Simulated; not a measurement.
# FeSe: relaxation and properties

Aim: for FeSe, find the equilibrium cell and compute bands, density of states and charges.

Computed with an electronic-structure code (DFT PBE+D3(BJ), scalar-relativistic, plane waves, PAW, unless a step's input says otherwise).

**Experimental background.**

From “Importance of structural distortions in enhancement of transition temperature in FeSe1-xTex superconductors”, 2014, arxiv:1410.6561, for a powder of FeSe at 300 K: lattice constant a 3.77 ± 0.03 Å.

From “\rm Lix(C5H5N)yFe2-zSe2: a defect resilient expanded-lattice high-temperature superconductor”, 2023, arxiv:2303.10716, for a powder of FeSe: lattice constant c 5.523 ± 0.0006 Å.

How close the calculation comes is told below.

## Step 1: The starting structure

It takes space group P4/nmm (No. 129, tetragonal). Conventional cell: a = 3.774 Å, b = 3.774 Å, c = 5.522 Å, α = 90.00°, β = 90.00°, γ = 90.00°. Around Fe (site symmetry -4m2) lie 4 Se at 2.39 Å and 4 Fe at 2.67 Å. Se (site symmetry 4mm) has 4 Fe at 2.39 Å as nearest neighbours.

Coordinates:

```cif
data_structure
_symmetry_space_group_name_H-M 'P4/nmm:1'
_symmetry_Int_Tables_number 129
_cell_length_a 3.7735
_cell_length_b 3.7735
_cell_length_c 5.5223
_cell_angle_alpha 90.000
_cell_angle_beta 90.000
_cell_angle_gamma 90.000
_cell_volume 78.63
loop_
_atom_site_label
_atom_site_type_symbol
_atom_site_symmetry_multiplicity
_atom_site_Wyckoff_symbol
_atom_site_fract_x
_atom_site_fract_y
_atom_site_fract_z
_atom_site_occupancy
Fe1 Fe 2 a 0.00000 0.00000 0.00000 1
Se1 Se 2 c 0.00000 0.50000 0.26526 1
```

The structure comes from the Crystallography Open Database.

## Step 2: Quick check of gap, pressure and forces

Contents of input.yaml:

```yaml
crystal:
  lattice:
    - [3.77354, 0.0, 0.0]
    - [0.0, 3.77354, 0.0]
    - [0.0, 0.0, 5.52226]
  atoms:
    - { symbol: Fe, position: [0.0, 0.0, 0.0], spin: 4.0 }
    - { symbol: Fe, position: [0.5, 0.5, 0.0], spin: 4.0 }
    - { symbol: Se, position: [0.0, 0.5, 0.26526] }
    - { symbol: Se, position: [0.5, 0.0, 0.73474] }
basis:
  ecutwfc: 420
kpoints:
  mp_grid: { grid: [6, 6, 4] }
hamiltonian:
  xc: pbe
  dispersion: d3bj
scf:
  occupations: { method: gaussian, width: 0.1 }
  lower_state_search: "off"
output:
  forces: true
  stress: true
  eigenvalues: true
  populations: true
magnetization:
  spin_polarized: true
```

Started as:

```
> dft run input.yaml --threads 1 --pin off --max-ram 2560MiB --backend cpu --events-out ev --progress --plain --runs-dir out
```

Standard output (excerpt; [...] marks lines left out):

```text
[...]
SCF converged after 42 iterations
Magnetization: 0.7020 μB (32.3510 up, 31.6490 down)
Absolute magnetization: 0.8915 μB (∫|ρ↑−ρ↓|, with the PAW one-centre terms)
Spin contamination: 0.0156 ħ² per cell (⟨S²⟩ above its minimum at these occupations)
Per-site moments (μB) at R_I (Å): [(0.3825042836047382, 0.9853175095608421), (0.38250428360473837, 0.9853175095608421), (-0.02949376735589391, 0.9853175095608421), (-0.029493767355894176, 0.9853175095608423)]
Free energy (F): -19901.177709 eV
[...]
E sigma→0 (E₀):  -19901.170404 eV
Entropy (-TS):   -0.014609 eV (-3.652 meV/atom)
Fermi energy:    10.385962 eV
[...]
--- Forces (eV/Å), atoms counted from 1 ---
  atom   1  Fe    -0.00000000     0.00000000     0.00000000
  atom   2  Fe     0.00000000     0.00000000    -0.00000000
  atom   3  Se     0.00000000     0.00000000    -1.57779133
  atom   4  Se    -0.00000000     0.00000000     1.57779133
[...]
--- Stress (GPa, compression-positive) ---
      -11.986985      -0.000000       0.000000
       -0.000000     -11.986985       0.000000
        0.000000       0.000000     -10.098674
  P = ⅓ Tr σ = -11.3575 GPa (-113.575 kbar)
--- Band table (eV; the first three rows and the last of 60) ---
[...]
--- Löwdin populations: 4 sites ---
  site symbol       q [e]    m [muB]
     0     Fe     15.6293     0.3983
     1     Fe     15.6293     0.3983
     2     Se     16.1290    -0.0423
     3     Se     16.1290    -0.0423
  spilling = 0.007553 (of n_electrons = 64.000000)
```

Wall time 2.5 min (1 thread of Arm Neoverse V1, shared host); peak memory 0.74 GiB.

Per atom:

| atom | moment in the atom's sphere (μB) | Löwdin electrons |
| --- | --- | --- |
| Fe1 | 0.38 | 15.63 |
| Fe2 | 0.38 | 15.63 |
| Se3 | -0.03 | 16.13 |
| Se4 | -0.03 | 16.13 |

The Löwdin counts miss 0.48 of the 64 electrons, which the atomic orbitals do not span, so they are no charges.

From the probe: pressure -11.4 GPa, largest force 1.58 eV/Å, gap on this mesh none (metal). With stress or forces this large, a rough relaxation on a coarse mesh goes ahead of the careful one.

## Step 3: Coarse relaxation

Contents of input.yaml:

```yaml
crystal:
  lattice:
    - [3.77354, 0.0, 0.0]
    - [0.0, 3.77354, 0.0]
    - [0.0, 0.0, 5.52226]
  atoms:
    - { symbol: Fe, position: [0.0, 0.0, 0.0], spin: 0.42 }
    - { symbol: Fe, position: [0.5, 0.5, 0.0], spin: 0.42 }
    - { symbol: Se, position: [0.0, 0.5, 0.26526] }
    - { symbol: Se, position: [0.5, 0.0, 0.73474] }
basis:
  ecutwfc: 420
kpoints:
  mp_grid: { grid: [6, 6, 4] }
hamiltonian:
  xc: pbe
  dispersion: d3bj
scf:
  occupations: { method: gaussian, width: 0.1 }
output:
  forces: true
  stress: true
  eigenvalues: true
  populations: true
magnetization:
  spin_polarized: true
relax:
  adjacent_minimum: "off"
  f_tol: 0.05
  max_steps: 80
  cell: { stress_tol: 0.5 }
```

Started as:

```
> dft run input.yaml --threads 1 --pin off --max-ram 2560MiB --backend cpu --events-out ev --progress --plain --runs-dir out
```

Standard output:

```text
Warning: RAYON_NUM_THREADS=1 ignored (pool sized by the plan → 1); use --threads N
Engine: dft, aarch64-unknown-linux-gnu
Pseudopotentials: kind: paw
Pseudopotential: Fe, paw, valence charge 16, recommended cutoff 420 eV (normal), Fe.paw
Pseudopotential: Se, paw, valence charge 16, recommended cutoff 420 eV (normal), Se.paw
Functional definition: PBE
  parameter kappa = 0.804
  parameter beta = 0.06672455060314922
  exchange = pbe_x(kappa = kappa, mu = beta*pi^2/3)
  correlation = pbe_c(beta = beta)
Crystal: 4 atoms, lattice volume = 78.635 Å³
Basis set: ecut = 420 eV, 1507 PW (Γ), exchange–correlation on 54×54×80 points (8 copies of the dense FFT grid, shifted against one another)
Bands: 39, of which v1, the nominal top of the filled ones, is band 32 counted from 1 (31 counted from 0)
Symmetry: 16 space group operations
Space group: P4/nmm (ITA 129), of the structure as read, at distance tolerance 4.3e-5 Å
Magnetic group: BNS 129.411 (UNI 1071), of the structure as read, at distance tolerance 4.3e-5 Å
k-points: 30 of 144
Non-local potential: Fe, projectors of the file, l = 0: 3, l = 1: 2, l = 2: 3, l = 3: 1
Non-local potential: Se, projectors of the file, l = 0: 2, l = 1: 2, l = 2: 3, l = 3: 1
PAW form: soft (Blöchl's): semilocal exchange-correlation on the pseudo side does not see the compensation charge
PAW one-centre angular grid: Fe, 590 points (default); XC on 64 Gauss nodes
PAW one-centre angular grid: Se, 590 points (default); XC on 64 Gauss nodes
Initial density: superposition of atomic densities (chi_scale 0.1, normalization cell)
Starting moments: Σ|m| = 0.84 μB on 2 of 4 sites
Initial wavefunctions: pseudopotential atomic-orbital guess
Functional: x = pbe(κ = 0.804, μ = 0.2195149727645171), c = pbe(β = 0.06672455060314922)
iter 1 solved again at ethr=2.94e-3 eV; its pass at ethr=3.10e-3 eV (dr2=1.88e0 eV) is discarded
SCF iter   1: F=—  HF=-19898.836309 eV  |F-HF|=—  |Δ(HF+E_count)|=         —  Δρ=2.04e-2 (↑1.70e-2 ↓2.04e-2)  dr2=1.90e0  dr2_m=2.28e-2  M=0.794 μB ∫|m|=0.912 μB  β_m=0.30  ethr=2.94e-3  ⟨swp⟩=1.0  Hψ=11172  notcnv=0
Mixer restart at iter 1: flushing history
preconditioner: auto → Kerker (q_TF=auto, 2.636 Å⁻¹)  [metal: Δε(μ)=0.030 eV  Ē_g=7.163 eV  σ=0.100 eV  W_gap=0.17  n_scr=28 (ndim 8)  ℏωp=22.2 eV  f_vac=0.056  D(μ)=3.58/eV (n_scr^D=36)]
spin=Collinear: Kerker preconditioning applied to the charge; magnetization (m = ρ↑ − ρ↓) channel mixes plain (no charge-response kernel on spin).
SCF iter   2: F=—  HF=-19899.689605 eV  |F-HF|=—  |Δ(HF+E_count)|=   8.53e-1  Δρ=1.52e-2 (↑1.45e-2 ↓1.52e-2)  dr2=2.05e0  dr2_m=9.89e-3  M=0.754 μB ∫|m|=0.906 μB  β_m=0.65  ethr=2.94e-3  ⟨swp⟩=1.8  Hψ=2394  notcnv=0
SCF iter   3: F=—  HF=-19901.061648 eV  |F-HF|=—  |Δ(HF+E_count)|=    1.37e0  Δρ=1.27e-2 (↑1.15e-2 ↓1.27e-2)  dr2=1.86e0  dr2_m=2.08e-3  M=0.678 μB ∫|m|=0.893 μB  β_m=0.82  ethr=2.94e-3  ⟨swp⟩=2.1  Hψ=2900  notcnv=0
SCF iter   4: F=—  HF=-19901.145887 eV  |F-HF|=—  |Δ(HF+E_count)|=   8.42e-2  Δρ=7.03e-3 (↑5.81e-3 ↓7.03e-3)  dr2=3.11e-1  dr2_m=1.04e-3  M=0.590 μB ∫|m|=0.820 μB  β_m=0.78  ethr=2.91e-3  ⟨swp⟩=2.4  Hψ=3384  notcnv=0  defer=121
SCF iter   5: F=—  HF=-19901.040995 eV  |F-HF|=—  |Δ(HF+E_count)|=   1.05e-1  Δρ=1.17e-2 (↑1.16e-2 ↓1.17e-2)  dr2=4.15e-1  dr2_m=8.40e-4  M=0.608 μB ∫|m|=0.784 μB  β_m=0.89  ethr=4.85e-4  ⟨swp⟩=2.8  Hψ=3546  notcnv=0  defer=121
SCF iter   6: F=—  HF=-19901.164944 eV  |F-HF|=—  |Δ(HF+E_count)|=   1.24e-1  Δρ=4.85e-3 (↑4.15e-3 ↓4.85e-3)  dr2=7.24e-2  dr2_m=4.86e-4  M=0.632 μB ∫|m|=0.801 μB  β_m=0.95  ethr=4.85e-4  ⟨swp⟩=2.2  Hψ=3294  notcnv=0  defer=120
SCF iter   7: F=—  HF=-19901.177621 eV  |F-HF|=—  |Δ(HF+E_count)|=         —  Δρ=1.95e-3 (↑1.95e-3 ↓5.24e-4)  dr2=6.36e-3  dr2_m=5.49e-4  M=0.665 μB ∫|m|=0.846 μB  β_m=0.95  ethr=1.13e-4  ⟨swp⟩=2.0  Hψ=3385  notcnv=0  defer=121
Mixer restart at iter 7: flushing history
SCF iter   8: F=—  HF=-19901.178347 eV  |F-HF|=—  |Δ(HF+E_count)|=   7.26e-4  Δρ=2.34e-3 (↑1.31e-3 ↓2.34e-3)  dr2=6.85e-3  dr2_m=2.44e-4  M=0.681 μB ∫|m|=0.864 μB  β_m=0.95  ethr=9.94e-6  ⟨swp⟩=2.0  Hψ=4659  notcnv=0  defer=118
SCF iter   9: F=—  HF=-19901.177724 eV  |F-HF|=—  |Δ(HF+E_count)|=   6.23e-4  Δρ=8.28e-4 (↑8.28e-4 ↓2.57e-4)  dr2=1.21e-3  dr2_m=1.05e-4  M=0.682 μB ∫|m|=0.869 μB  β_m=0.97  ethr=9.94e-6  ⟨swp⟩=2.0  Hψ=4461  notcnv=0  defer=118
SCF iter  10: F=—  HF=-19901.177781 eV  |F-HF|=—  |Δ(HF+E_count)|=   5.69e-5  Δρ=5.45e-4 (↑1.68e-4 ↓5.45e-4)  dr2=1.87e-4  dr2_m=6.80e-5  M=0.695 μB ∫|m|=0.884 μB  β_m=0.80  ethr=1.89e-6  ⟨swp⟩=3.0  Hψ=4286  notcnv=0  defer=118
SCF iter  11: F=—  HF=-19901.177715 eV  |F-HF|=—  |Δ(HF+E_count)|=   6.63e-5  Δρ=2.26e-4 (↑6.22e-5 ↓2.26e-4)  dr2=3.17e-5  dr2_m=1.18e-5  M=0.700 μB ∫|m|=0.892 μB  β_m=0.77  ethr=2.93e-7  ⟨swp⟩=2.0  Hψ=3750  notcnv=0  defer=118
SCF iter  12: F=—  HF=-19901.177706 eV  |F-HF|=—  |Δ(HF+E_count)|=   9.10e-6  Δρ=6.22e-5 (↑6.22e-5 ↓4.79e-5)  dr2=6.34e-6  dr2_m=3.10e-7  M=0.702 μB ∫|m|=0.895 μB  β_m=0.89  ethr=4.95e-8  ⟨swp⟩=2.0  Hψ=4163  notcnv=0  defer=118
SCF iter  13: F=—  HF=-19901.177709 eV  |F-HF|=—  |Δ(HF+E_count)|=   2.66e-6  Δρ=3.45e-5 (↑3.45e-5 ↓2.22e-5)  dr2=1.74e-6  dr2_m=1.68e-7  M=0.701 μB ∫|m|=0.895 μB  β_m=0.94  ethr=9.90e-9  ⟨swp⟩=2.0  Hψ=2660  notcnv=0  defer=118
SCF iter  14: F=—  HF=-19901.177709 eV  |F-HF|=—  |Δ(HF+E_count)|=   1.41e-7  Δρ=1.24e-5 (↑4.83e-6 ↓1.24e-5)  dr2=1.84e-7  dr2_m=2.64e-8  M=0.702 μB ∫|m|=0.895 μB  β_m=0.97  ethr=2.72e-9  ⟨swp⟩=2.0  Hψ=3020  notcnv=0  defer=118
SCF iter  15: F=—  HF=-19901.177709 eV  |F-HF|=—  |Δ(HF+E_count)|=   1.36e-8  Δρ=4.82e-6 (↑1.90e-6 ↓4.82e-6)  dr2=1.09e-8  dr2_m=7.44e-9  M=0.702 μB ∫|m|=0.895 μB  β_m=0.99  ethr=2.87e-10  ⟨swp⟩=2.0  Hψ=2929  notcnv=0  defer=118
SCF iter  16: F=-19901.177709 eV  HF=-19901.177709 eV  |F-HF|=4.14e-9  |Δ(HF+E_count)|=   1.64e-9  Δρ=1.68e-6 (↑6.09e-7 ↓1.68e-6)  dr2=4.91e-9  dr2_m=2.37e-10  M=0.702 μB ∫|m|=0.896 μB  ethr=1.70e-11  ⟨swp⟩=8.0  Hψ=8867  notcnv=0
SCF 1 converged in 16 iterations: F = -19901.177709 eV  dr2 = 4.91e-9
relax step   1: F+E_penalty+E_count = -19901.17770881 eV  Δ(F+E_penalty+E_count) = +0.000e0 eV  max|allowed force component| = 1.578e0 eV/Å  Δτ_max = 0.0000 Å  P = -11.358 GPa  Ω = 78.635 Å³  (16 SCF iters, dr2 threshold 1.00e-7 eV, accepted)
[... 21 lines left out ...]
relax step   2: F+E_penalty+E_count = -19901.51090202 eV  Δ(F+E_penalty+E_count) = -3.332e-1 eV  max|allowed force component| = 5.611e-1 eV/Å  Δτ_max = 0.0036 Å  P = -3.406 GPa  Ω = 72.031 Å³  energy of the carried Pulay correction = +1.231e-3 eV  (12 SCF iters, dr2 threshold 4.00e-7 eV, accepted)
[... 17 lines left out ...]
relax step   3: F+E_penalty+E_count = -19901.53508585 eV  Δ(F+E_penalty+E_count) = -2.418e-2 eV  max|allowed force component| = 1.162e-1 eV/Å  Δτ_max = 0.0310 Å  P = +0.846 GPa  Ω = 70.725 Å³  energy of the carried Pulay correction = +1.488e-3 eV  (11 SCF iters, dr2 threshold 4.00e-7 eV, accepted)
[... 15 lines left out ...]
relax step   4: F+E_penalty+E_count = -19901.53738616 eV  Δ(F+E_penalty+E_count) = -2.300e-3 eV  max|allowed force component| = 2.955e-2 eV/Å  Δτ_max = 0.0122 Å  P = -0.006 GPa  Ω = 70.652 Å³  energy of the carried Pulay correction = +1.502e-3 eV  (9 SCF iters, dr2 threshold 4.00e-7 eV, accepted)
[... 15 lines left out ...]
relax step   5: F+E_penalty+E_count = -19901.53570648 eV  Δ(F+E_penalty+E_count) = +1.680e-3 eV  max|allowed force component| = 2.895e-2 eV/Å  Δτ_max = 0.0000 Å  P = +0.007 GPa  Ω = 70.652 Å³  stress off target by 2.06e-1 GPa  SCF on the basis re-selected at this cell (its energy is not comparable with the rows above)  (9 SCF iters)
basis re-selected at this cell: Δ(F+E_penalty+E_count) = +1.680e-3 eV, ΔP = +0.013 GPa vs the last step (what re-selecting the basis moved, of the pressure what is left beyond the Pulay correction that the steps carried, after the strain that the cell walked since its last selection, with what the two solves' SCF thresholds leave and, on support functions, any second-order correction that the steps lacked; it is no measure of the basis error at this ecutwfc). The dense FFT grid was sized anew with the basis: this SCF ran on 25×25×36 points, the steps before it on 27×27×40, so part of this shift can come from that change (see relax.cell in the input reference). This SCF's stress stands 2.06e-1 GPa from its target on what of the cell is left free (relax.cell.stress_tol is 5.00e-1 GPa) and its largest allowed force component is 2.89e-2 eV/Å (relax.f_tol is 5.00e-2 eV/Å): within both
SCF converged after 9 iterations
Magnetization: 0.5209 μB (32.2605 up, 31.7395 down)
Absolute magnetization: 0.6286 μB (∫|ρ↑−ρ↓|, with the PAW one-centre terms)
Spin contamination: 0.0060 ħ² per cell (⟨S²⟩ above its minimum at these occupations)
Per-site moments (μB) at R_I (Å): [(0.27335401444563096, 0.9458658960938567), (0.27335401444563084, 0.9458658960938567), (-0.016805213264639164, 0.9458658960938567), (-0.016805213264639483, 0.9458658960938567)]
Free energy (F): -19901.535706 eV
Harris-Foulkes:  -19901.535706 eV  (|F-HF|=2.00e-10)
Internal energy: -19901.522551 eV  (E = F + TS)
E sigma→0 (E₀):  -19901.529129 eV
Entropy (-TS):   -0.013155 eV (-3.289 meV/atom)
Fermi energy:    12.076326 eV
--- Per-component energies (eV) ---
  E_band       = -1301.726929
  E_kinetic    = 950.313400
  E_local      = -11371.390274  (includes V_loc(G=0)·N_el)
  E_nonlocal   = -754.020415
  E_hartree    = 5269.705745
  E_xc         = -446.568264
  E_vxc        = -503.326580  (∫ρ·V_xc dr)
  E_paw        = -6556.495958  (= ΣΔE_a)
  E_vpaw       = -162.716295  (= ΣTr[D̂ρ^β])
  E_aug_tail   = 0.000379  (compensation charges beyond the density's cutoff)
  E_ewald      = -6991.671851
  E_disp       = -1.395314  (pairwise vdW)
  E_smearing   = -0.013155  (= −TS)
  E_closure    = -0.000000  (closes the sum)
  Σ components = -19901.535706   (vs F -19901.535706, Δ=0.00e0)
--- Forces (eV/Å), atoms counted from 1 ---
  atom   1  Fe     0.00000000     0.00000000     0.00000000
  atom   2  Fe    -0.00000000    -0.00000000    -0.00000000
  atom   3  Se    -0.00000000     0.00000000    -0.02894988
  atom   4  Se     0.00000000     0.00000000     0.02894988
  max |Σ_I F_I| component: 0.00e0 eV/Å
--- Stress (GPa, compression-positive) ---
        0.113423       0.000000      -0.000000
        0.000000       0.113423      -0.000000
       -0.000000      -0.000000      -0.206427
  P = ⅓ Tr σ = 0.0068 GPa (0.068 kbar)
--- Band table (eV; the first three rows and the last of 60) ---
  k-point 0 ↑: bands = ["-74.8446", "-74.8007", "-41.0977", "-41.0977", "-40.9150", "-40.9150", "-40.8163", "-40.7735", "-36.3681", "-36.3630", "-36.3586", "-36.3581", "-36.3424", "-36.3424", "-36.3410", "-36.3410", "-36.3277", "-36.3277", "-3.0676", "-1.6202", "5.6511", "7.4879", "7.8123", "7.8123", "8.6895", "8.6895", "9.0897", "11.1361", "11.1941", "11.9824", "12.0772", "12.0772", "12.6957", "12.9558", "14.6269", "14.6269", "15.2871", "17.3855", "18.1654"]
[... 3 lines left out ...]
--- Relaxed structure (4 steps of the walk, 4 accepted, 1 SCFs on fresh bases) ---
  F+E_penalty+E_count = -19901.53570648 eV   max|allowed force component| = 2.895e-2 eV/Å   (the final SCF, on the basis selected at the relaxed cell)
  cell:  # Å, volume = 70.6520 Å³
    - [3.6238592461929007, 1.2623299010089962e-33, 6.106893631338009e-33]
    - [2.619417374639665e-33, 3.6238592461929007, -1.9508132433440865e-33]
    - [1.0922911721281432e-32, -2.854851927153102e-33, 5.379997185188914]
  atoms:
    - { symbol: Fe, position: [-2.1611297636343334e-33, 1.0526536118071293e-34, 1.3743313801593104e-19] }
    - { symbol: Fe, position: [0.5000000000000001, 0.5000000000000001, 1.3743313801593056e-19] }
    - { symbol: Se, position: [2.084573137321088e-33, 0.5000000000000001, 0.2612036663896947] }
    - { symbol: Se, position: [0.5000000000000001, -1.0526536118071289e-34, 0.7387963336103053] }
--- Löwdin populations: 4 sites ---
  site symbol       q [e]    m [muB]
     0     Fe     15.6971     0.2864
     1     Fe     15.6971     0.2864
     2     Se     16.0463    -0.0232
     3     Se     16.0463    -0.0232
  spilling = 0.008020 (of n_electrons = 64.000000)
```

Wall time 76 s (1 thread of Arm Neoverse V1, shared host); peak memory 0.46 GiB.

Step by step:

| step | E - E(step 1) (eV/cell) | largest force component (eV/Å) | pressure (GPa) | volume (Å³) |
| --- | --- | --- | --- | --- |
| 1 | 0.0000 | 1.5778 | -11.36 | 78.63 |
| 2 | -0.3332 | 0.5611 | -3.41 | 72.03 |
| 3 | -0.3574 | 0.1162 | 0.85 | 70.73 |
| 4 | -0.3597 | 0.0295 | -0.01 | 70.65 |
| 5 | -0.3580 | 0.0290 | 0.01 | 70.65 |

Step 1 is the start. Step 5 repeats the geometry before it on a plane-wave basis chosen anew for that cell, so its energy need not be comparable with the rows above.

|  | before | after | change |
| --- | --- | --- | --- |
| a (Å) | 3.774 | 3.624 | -4.0 % |
| b (Å) | 3.774 | 3.624 | -4.0 % |
| c (Å) | 5.522 | 5.380 | -2.6 % |
| volume (Å³/atom) | 19.66 | 17.66 | -10.2 % |
| shortest distance (Å) | 2.389 | 2.293 | -4.0 % |
| space group (0.01 Å) | P4/nmm | P4/nmm | same |

The run keeps the 16 symmetry operations of the start, so it could not have lowered the symmetry.

Per atom:

| atom | moment in the atom's sphere (μB) | Löwdin electrons |
| --- | --- | --- |
| Fe1 | 0.27 | 15.70 |
| Fe2 | 0.27 | 15.70 |
| Se3 | -0.02 | 16.05 |
| Se4 | -0.02 | 16.05 |

The Löwdin counts miss 0.51 of the 64 electrons, which the atomic orbitals do not span, so they are no charges.

(Part 1 of 2 ends here.)
